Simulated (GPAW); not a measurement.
A run of GPAW 26.7.0 is set up as follows.

run.py

```python
from ase.calculators.mixing import SumCalculator
from ase.filters import FrechetCellFilter
from ase.io import read, write
from ase.optimize import BFGS
from dftd4.ase import DFTD4
from gpaw import GPAW, PW, setup_paths

setup_paths.insert(0, '.')

atoms = read('POSCAR')

calc = GPAW(mode=PW(600),
            xc='BLYP',
            kpts={'size': (12, 12, 12), 'gamma': True},
            occupations={'name': 'fermi-dirac', 'width': 0.05},
            nbands=17,
            convergence={'density': 1e-05, 'forces': 0.0001},
            eigensolver='davidson',
            maxiter=150,
            txt='gpaw.txt')
atoms.calc = SumCalculator([calc, DFTD4(method='blyp')])
opt = BFGS(FrechetCellFilter(atoms), trajectory='relax.traj', logfile='-')
done = opt.run(fmax=0.02, steps=60)
calc.write('gs.gpw')
write('result.traj', atoms)
print('Converged:', done)
print('Cell:', atoms.cell.cellpar().round(4))
print('Volume:', round(atoms.get_volume(), 4))
print(atoms.get_scaled_positions().round(5))
```

File POSCAR:

```
Pd
1.0
    0.0000000000      1.9465000000      1.9465000000
    1.9465000000      0.0000000000      1.9465000000
    1.9465000000      1.9465000000      0.0000000000
Pd
1
Direct
    0.0000000000      0.0000000000      0.0000000000
```

Potentials or basis: PAW data sets generated in the run's folder for this functional, pw.

Command:

```bash
$ gpaw-setup -f BLYP Pd
$ OMP_NUM_THREADS=1 python run.py
```

**Question.** Estimate the relaxed cell.

**Answer.** a = 2.790 Å, b = 2.790 Å, c = 2.790 Å, α = 60.00°, β = 60.00°, γ = 60.00°.

**Question.** What does it give for the space group after relaxing (to 0.05 Å)?

**Answer.** Fm-3m (No. 225).

**Question.** Estimate the band gap on the k mesh.

**Answer.** None (metal or under the smearing width).

Final structure:
```
Pd
1.0
     0.00000    1.97305    1.97305
     1.97305    0.00000    1.97305
     1.97305    1.97305    0.00000
Pd
1
Direct
  0.00000 0.00000 0.00000
```

Caveat: the real-space grid changes only in steps as the cell moves. Zero-point motion and thermal expansion aren't in these numbers.

The BLYP+D4 cell relaxation behind this took 32 s of wall time on one thread of Arm Neoverse V1. The host was shared, so the time is rough.
